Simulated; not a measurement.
## K2S: stiffness from a series of strains

```xyz
3
Lattice="0.0000 3.6955 3.6955 3.6955 0.0000 3.6955 3.6955 3.6955 0.0000" Properties=species:S:1:pos:R:3 pbc="T T T"
K     1.8478    1.8478    1.8478
K     5.5433    5.5433    5.5433
S     0.0000    0.0000    0.0000
```

Atom numbers follow the list: K1, K2, S3.

The cell is COD entry 1011375, as deposited and not checked against the literature; nothing was relaxed.

The calculation used an electronic-structure code, DFT, PBEsol, all-electron LAPW, scalar-relativistic.

Sampling and basis: a Γ-centred 7×7×7 k mesh, Fermi–Dirac smearing of 0.01 eV, basis error target 0.5 meV/atom, no spin polarisation.

The strain is applied along the Cartesian axes of the cell as listed (the other components stay zero). Fractional coordinates are held (clamped ions).

σ is the change of stress from the unstrained cell, whose pressure is -0.42 GPa (positive in compression); in σ tension is positive, so slopes are stress–strain coefficients at that pressure.

Only quantities that a quadratic follows smoothly over the whole series are listed; rougher ones are left out.

```
εxx = εyy  σzz (GPa)  σxx (GPa)
  -0.0200      -0.47      -0.96
  -0.0100      -0.22      -0.46
   0.0000       0.00       0.00
   0.0200       0.34       0.82
```

Question: Fit the series and read off the stiffness at zero strain.

Answer: Least-squares fits y = p0 + p1 x + p2 x² to the rows give σzz (GPa): p1 = 20.3, p2 = -160; σxx (GPa): p1 = 44.5, p2 = -180. So 2 C12 = 20 GPa and C11 + C12 = 44 GPa.

Question: One run, at εxx = εyy = 0.0100, is withheld. Predict its row.

Answer: The fits give 0.19, 0.43; the run gave 0.19, 0.43.

Cost: 5 timed runs behind this (inputs of 3 atoms) needed 14 to 21 s of wall time each (median 16 s), on one thread of Arm Neoverse V1. Launch command: `dft run input.yaml --threads 1 --pin off --max-ram 4096MiB --backend cpu --events-out ev --progress --plain --runs-dir out`. The hosts were shared, and the program was a development build.
